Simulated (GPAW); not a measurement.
**Al2Pt in GPAW: the effect of target pressure**

The system is Al2Pt.

```
Pt Al
1.0
     0.00000    2.95500    2.95500
     2.95500    0.00000    2.95500
     2.95500    2.95500    0.00000
Pt Al
1 2
Direct
  0.00000 0.00000 0.00000
  0.75000 0.75000 0.75000
  0.25000 0.25000 0.25000
```

Alike in all runs:

| Quantity | Value |
| --- | --- |
| Program | GPAW 26.7.0 |
| Task | relaxation of cell and atoms |
| Functional | PBEsol |
| Potentials or basis | PAW data sets generated in the run's folder for this functional |
| Cutoff | 600 eV |
| Basis | pw |
| k mesh | 8 × 8 × 8 |
| Occupations | fermi-dirac, width 0.05 eV |
| Spin | no spin polarisation |

Each run relaxes the cell or the atoms first.

```csv
target pressure,target pressure,relaxed volume (Å³/atom)
0 GPa,-,17.14
2 GPa,2 GPa,16.90
5 GPa,5 GPa,?
10 GPa,10 GPa,16.10
20 GPa,20 GPa,15.32
30 GPa,30 GPa,14.68
```

Problem. What does the run with target pressure 5 GPa give?

Solution. Relaxed volume 16.58 Å³/atom.

Worked out: In Murnaghan's law V^(-B') rises as a straight line in P. The other rows fit best with B' = 3.8, V0 = 17.14 Å³/atom and B0 = 143 GPa, which gives 16.58 Å³/atom at 5 GPa, against the run's 16.58.

Caveats: the real-space grid changes only in steps as the cell moves.

Time and hardware: 6 timed runs behind this (PBEsol cell relaxation; inputs of 3 atoms) took 46 to 78 s of wall time each (median 63 s), on one thread of Intel Xeon Platinum 8488C (Sapphire Rapids). The hosts were shared with other jobs.
